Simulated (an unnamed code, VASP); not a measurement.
## One calculation of Au, two programs

The input INCAR:

```
PREC = Accurate
ENCUT = 600
EDIFF = 1E-6
ISMEAR = 0
SIGMA = 0.1
LREAL = False
LASPH = True
NELM = 80
ALGO = Normal
ISIF = 3
LWAVE = False
LCHARG = False
GGA = PE
IBRION = 2
NSW = 80
EDIFFG = -0.05
```

Contents of KPOINTS:

```
Automatic mesh
0
Gamma
  8 8 8
```

Contents of POSCAR:

```
Au
1.0
    0.0000000000      1.9854446169      1.9854446169
    1.9854446169      0.0000000000      1.9854446169
    1.9854446169      1.9854446169      0.0000000000
Au
1
Direct
    0.0000000000      0.0000000000      0.0000000000
```

Input for the unnamed code:

```yaml
crystal:
  lattice:
    - [0.0, 1.9854446169, 1.9854446169]
    - [1.9854446169, 0.0, 1.9854446169]
    - [1.9854446169, 1.9854446169, 0.0]
  atoms:
    - { symbol: Au, position: [0.0, 0.0, 0.0] }
basis:
  ecutwfc: 420
kpoints:
  mp_grid: { grid: [8, 8, 8] }
hamiltonian:
  xc: pbe
scf:
  occupations: { method: gaussian, width: 0.1 }
output:
  forces: true
  stress: true
  eigenvalues: true
relax:
  adjacent_minimum: "off"
  f_tol: 0.05
  max_steps: 60
  cell: { stress_tol: 0.5 }
```

Alike in both runs: task relaxation of cell and atoms; functional PBE; k mesh 8 × 8 × 8; occupations gaussian, width 0.1 eV; no spin polarisation.

```csv
,VASP,unnamed code
version,VASP 6.6.1,unnamed code
potentials or method,"VASP PAW PBE potentials, release 64 (Au)","scalar-relativistic, plane waves, PAW"
plane-wave cutoff (eV),600,420
valence electrons in the cell,11,19
```

The unnamed code gave:

```
gap on the k mesh at the Fermi level, each at its own relaxed structure (eV) : none
relaxed volume (Å³/atom)                                                     : 18.06
relaxed cell length with the largest relative difference (Å)                 : 2.945
energy change over the relaxation (meV/atom)                                 : -194
```

Problem. Estimate VASP's values.

Solution. gap on the k mesh at the Fermi level, each at its own relaxed structure (eV): none; relaxed volume (Å³/atom): 18.03; relaxed cell length with the largest relative difference (Å): 2.943; energy change over the relaxation (meV/atom): -190.

A gap of «none» marks a metal or a gap that the smearing closes. The two sets of potentials don't hold the same shells in valence.

Caveats: the volume moved by over 15 % (VASP). Spin-orbit coupling is left out, which matters for the levels of Au.

How long it took:

|  | unnamed code | VASP |
| --- | --- | --- |
| wall time | 1.5 s | not given |
| run on | 1 thread | 1 core |
| processor | Arm Neoverse V2 | Intel Xeon 6975P-C (Granite Rapids) |
| launch command | `dft run input.yaml --threads 1 --pin off --max-ram 2560MiB --backend cpu --events-out ev --progress --plain --runs-dir out` | `mpirun -np 1 vasp_std > vasp.out` |

Each run was timed once on a shared host, so it is rough. The unnamed code's time covers its whole relaxation, of 3 steps. The unnamed code was a development build.
